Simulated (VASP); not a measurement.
Write the native input for VASP 6.6.1 that does the following.

```
Task                   : single point
Functional             : PBE
Dispersion             : D3(BJ)
Potentials or basis    : VASP PAW PBE potentials, release 64 (Rb_sv, H)
Cutoff                 : 520 eV
k mesh                 : 8 × 8 × 8
Occupations            : gaussian, width 0.02 eV
Spin                   : no spin polarisation
Dipole correction      : no
Further INCAR settings : ALGO = Normal; EDIFF = 1e-07; NBANDS = 12
```

The structure of RbH lies in POSCAR:

```
RbH
1.0
    0.0000000000      2.9681026249      2.9681026249
    2.9681026249      0.0000000000      2.9681026249
    2.9681026249      2.9681026249      0.0000000000
Rb H
1 1
Direct
    0.0000000000      0.0000000000      0.0000000000
    0.5000000000      0.5000000000      0.5000000000
```

The cell isn't the ideal one: relaxed again under DFT PBE+D3(BJ), scalar-relativistic, plane waves, PAW.

The input as run:

INCAR

```
SYSTEM = RbH
PREC = Accurate ; ENCUT = 520
EDIFF = 1E-7 ; ISMEAR = 0
SIGMA = 0.02 ; LREAL = .FALSE.
LASPH = .TRUE. ; NELM = 100
ALGO = Normal ; ISIF = 2
LWAVE = .FALSE. ; LCHARG = .TRUE.
GGA = PE ; IVDW = 12
LELF = .TRUE. ; LVHAR = .TRUE.
NBANDS = 12
```

KPOINTS

```
regular mesh
0
G
  8 8 8
  0 0 0
```

Potentials or basis: VASP PAW PBE potentials, release 64 (Rb_sv, H).

Run with:

```console
$ cat potpaw_PBE.64/Rb_sv/POTCAR potpaw_PBE.64/H/POTCAR > POTCAR
$ mpirun -np 1 vasp_std > vasp.out
```

Results of the run:

```
Pressure                   : 0.0 GPa
Band gap on the k mesh     : 2.89 eV, direct
Dispersion energy per atom : -0.121 eV
```

Wall time 16 s on 1 thread of Intel(R) Xeon(R) Platinum 8259CL CPU @ 2.50GHz (Skylake/Cascade Lake), with other jobs on the host, peak memory 0.18 GiB.
